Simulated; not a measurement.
## Two states of CuF2

```yaml
crystal:
  lattice:
    - [4.53813, 0.00000, 0.00000]
    - [0.00000, 4.48869, 0.00000]
    - [-0.38126, 0.00000, 3.26027]
  atoms:
    - { symbol: Cu, position: [0.00000, 0.00000, 0.00000] }
    - { symbol: Cu, position: [0.50000, 0.50000, 0.50000] }
    - { symbol: F, position: [0.30000, 0.30000, 0.04400] }
    - { symbol: F, position: [0.20000, 0.80000, 0.45600] }
    - { symbol: F, position: [0.70000, 0.70000, 0.95600] }
    - { symbol: F, position: [0.80000, 0.20000, 0.54400] }
```

Level: PBE0; 420 eV; 4×4×6 Γ-centred mesh; fermi-dirac occupations (width 0.1 eV); the program, fixed geometry.

State A: Cu1 up, Cu2 up (collinear spin). State B: Cu1 up, Cu2 down (collinear spin).

Problem. Compare the two self-consistent states.

Solution. State B is lower by 5.7 meV an atom at zero smearing.

| state | free energy (meV/atom) | largest moment in a small sphere (μB) | net moment (μB/cell) | gap on mesh (eV) | pressure (GPa) | largest force (eV/Å) |
| --- | --- | --- | --- | --- | --- | --- |
| A | 5.7 | 0.83 | 2.00 | 4.84 | 6.6 | 0.28 |
| B | 0.0 | 0.82 | 0.00 | 5.34 | 6.4 | 0.27 |

Origin: a database entry at a rescaled volume. Caveats: the exchange threshold is loose for a stress; the SCF threshold is loose for a stress.

Of two timed runs behind this (inputs of 6 atoms), the shorter took 4.5 min of wall time and the longer 4.7 min, on 2 threads (processor not recorded). The program was a development build.
